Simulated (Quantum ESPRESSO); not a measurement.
The system is TiMo.

```
Mo Ti
1.0
     1.59357   -2.36042    0.00000
     1.59357    2.36042    0.00000
     0.00000    0.00000    4.25072
Mo Ti
1 1
Direct
  0.00000 0.00000 0.00000
  0.50000 0.50000 0.50000
```

The cell comes from a database or a generator and needn't be the stable form of this composition.

* Program: Quantum ESPRESSO 7.5
* Task: single point
* Functional: PBEsol
* Potentials or basis: GBRV 1.5 PBEsol
* Cutoff: 612 eV
* Density cutoff: 4898 eV
* k mesh: 10 × 10 × 6
* Occupations: fermi-dirac, width 0.05 eV
* Spin: no spin polarisation

On this cell: pressure -7.0 GPa; largest force under 0.003 eV/Å; band gap on the k mesh none (metal or under the smearing width).

The same run follows on a disturbed copy (atoms moved at random, drawn with an rms of 0.05 Å):

```xyz
2
Lattice="1.5936 -2.3604 0.0000 1.5936 2.3604 0.0000 0.0000 0.0000 4.2507" Properties=species:S:1:pos:R:3 pbc="T T T"
Mo    0.0211   -0.0085    0.0239
Ti    1.5814   -0.0215    2.1206
```

Q: What changes?

A: The energy (extrapolated to zero smearing) moves by +2.8 meV/atom; pressure -6.9 GPa; largest force 0.249 eV/Å; band gap on the k mesh none (metal or under the smearing width).

Forces on the atoms (eV/Å):
```
Mo  -0.199 -0.039 -0.145
Ti   0.199  0.039  0.145
```

Stress tensor (GPa, compression positive):
```
-6.93 -0.02  0.05
-0.02 -7.93  0.02
 0.05  0.02 -5.85
```

Of two timed runs behind this (PBEsol single point; inputs of 2 atoms), the shorter needed 34 s of wall time and the longer 76 s, on 2 MPI ranks of Arm Neoverse V2. Launch command of the longer: `OMP_NUM_THREADS=1 mpirun -n 2 pw.x -nk 2 -in pw.in > pw.out`. The hosts were shared with other jobs, which can slow a run.
